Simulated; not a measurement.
# SnO2: the effect of functional

Crystal: SnO2.

```
Sn O
1.0
     1.63837    0.94592    4.86377
    -1.63837    0.94592    4.86377
     0.00000   -1.89183    4.86377
Sn O
1 2
Cartesian
  0.0000 0.0000 7.2956
  0.0000 0.0000 11.1307
  0.0000 0.0000 3.4606
```

Measurements of this composition are mostly on another form, of space group No. 136.

The cell isn't the ideal one: volume scaled by 1.04.

Alike in all runs:

```yaml
Program: an electronic-structure code
Task: single point
Potentials_or_basis: all-electron LAPW, scalar-relativistic
Cutoff: 343 eV (chosen from the basis error)
Basis_error_allowed: 0.002 eV/atom
k_mesh: 10 × 10 × 10
Occupations: fermi-dirac, width 0.05 eV
Spin: no spin polarisation
```

```tsv
functional	gap on the mesh (eV)	pressure (GPa)	largest force (eV/Å)
LDA	?	?	?
PBEsol	1.64	-9.8	0.76
r2SCAN	2.18	-12.0	1.01
```

What does the run with functional LDA give?

gap on the mesh 1.54 eV; pressure -13.5 GPa; largest force 1.03 eV/Å.

Caveats: spin-orbit coupling is left out, which moves the levels of the heavy elements; forces of over 1 eV/Å show positions far from the minimum, so gaps and moduli don't describe the material at rest (some runs).

A k mesh can miss the band edges.

Runs at the PBE level aren't shown here.

Wall times with 3 atoms in the input: LDA single point, 25 s; PBEsol single point, 28 s; r2SCAN single point, 32 s. They ran on 2 threads of Arm Neoverse V1. Launch command of the longest: `dft run input.yaml --threads 2 --pin off --max-ram 6144MiB --backend cpu --events-out ev --progress --plain --runs-dir out`. This isn't a like-for-like benchmark. The hosts were shared, and the program was a development build.
